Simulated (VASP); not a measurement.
# GaP: single point with PBEsol

GaP:

```
Ga P
1.0
     4.01255    0.00000    0.00000
    -2.00627    3.47497    0.00000
     2.00627   -1.15832    2.98375
Ga P
1 1
Direct
  0.00000 0.00000 0.00000
  0.75000 0.25000 0.75000
```

Measurements of this composition are mostly on another form, of space group No. 216.

```json
{
  "Program": "VASP 6.6.1",
  "Task": "single point",
  "Functional": "PBEsol",
  "Potentials or basis": "VASP PAW PBE potentials, release 64 (Ga_d, P)",
  "Cutoff": "520 eV",
  "k mesh": "9 × 9 × 9",
  "Occupations": "gaussian, width 0.02 eV",
  "Spin": "no spin polarisation",
  "Dipole correction": "no",
  "Further INCAR settings": "ALGO = Normal; EDIFF = 1e-07; NBANDS = 16"
}
```

| Item | Value |
| --- | --- |
| Pressure | -1.5 GPa |
| Largest force | 1.004 eV/Å |
| Band gap on the k mesh | 0.77 eV, indirect (least direct gap 1.25 eV) |

Forces on the atoms (eV/Å):
```
Ga   0.000  0.000 -1.004
P    0.000  0.000  1.004
```

Stress tensor (GPa, compression positive):
```
-7.26  0.00  0.00
 0.00 -7.26  0.00
 0.00  0.00  9.89
```

Levels at points of the mesh, in eV from the valence-band top:
| k point | band 5 | band 6 | band 7 | band 8 | band 9 | band 10 | band 11 | band 12 | band 13 | band 14 |
| --- | --- | --- | --- | --- | --- | --- | --- | --- | --- | --- |
| (0.00, 0.00, 0.00) | -14.48 | -12.40 | -0.12 | -0.12 | 0.00 | 1.25 | 3.35 | 3.35 | 5.01 | 8.52 |

It took 58 s on 1 thread of AMD EPYC 7R13 Processor (Zen 3), on a shared host, peak memory 0.16 GiB.

Caveat: the PAW data sets were made with another functional, which shifts forces and pressure a little; an odd mesh through Γ misses points on the zone boundary, where band edges often lie.
